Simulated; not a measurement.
## CsAu under changes of volume

One of the cells (38.600 Å³/atom); the others are scaled copies at fixed shape and fractional positions:

```
Au Cs
1.0
     4.25800    0.00000    0.00000
     0.00000    4.25800    0.00000
     0.00000    0.00000    4.25800
Au Cs
1 1
Cartesian
  0.0000 0.0000 0.0000
  2.1290 2.1290 2.1290
```

- Program: an electronic-structure code
- Functional: PBE
- Potentials or basis: all-electron LAPW, scalar-relativistic
- Cutoff: 133 eV (chosen from the basis error)
- Basis error allowed: 0.0005 eV/atom
- k mesh: 6 × 6 × 6
- Occupations: fermi-dirac, width 0.05 eV
- Spin: no spin polarisation

```tsv
volume (Å³/atom)	energy over the lowest point (meV/atom)	pressure (GPa)	gap on the mesh (eV)
36.284	30.20	2.1	0.88
37.056	21.26	1.7	0.91
37.828	14.12	1.3	0.94
38.600	8.58	1.0	0.97
39.372	?	?	?
40.144	1.67	0.5	1.03
40.916	0.00	0.2	1.05
```

Task: What does the run at 39.372 Å³/atom give?

Result: Energy over the lowest point 4.48 meV/atom; pressure 0.7 GPa; gap on the mesh 1.00 eV.

Worked out: A Birch-Murnaghan fit of order 3 (a polynomial in V^(-2/3)) to the other rows has its minimum at 41.83 Å³/atom, just outside them, with B0 = V·E''(V) = 10.1 GPa and B' = 5.0. It gives 4.48 meV/atom at 39.372 Å³/atom, against the run's 4.48, and -dE/dV = 0.7 GPa, against 0.7. A straight line through the other rows of the gap, of slope 1.44 eV per unit of ln V, gives 1.00 eV, against the run's 1.00.

Energies are extrapolated to zero smearing.

Caveats: spin-orbit coupling is left out, which moves the levels of the heavy elements.

A mesh can miss the band edges.

Cost: 7 timed runs behind this (PBE single point; inputs of 2 atoms) took 7.8 to 11 s of wall time each (median 8.9 s), on one thread of Intel Xeon Platinum 8375C (Ice Lake). Launch command: `dft run input.yaml --threads 1 --pin off --max-ram 3072MiB --backend cpu --events-out ev --progress --plain --runs-dir out`. The hosts were shared, and the program was a development build.
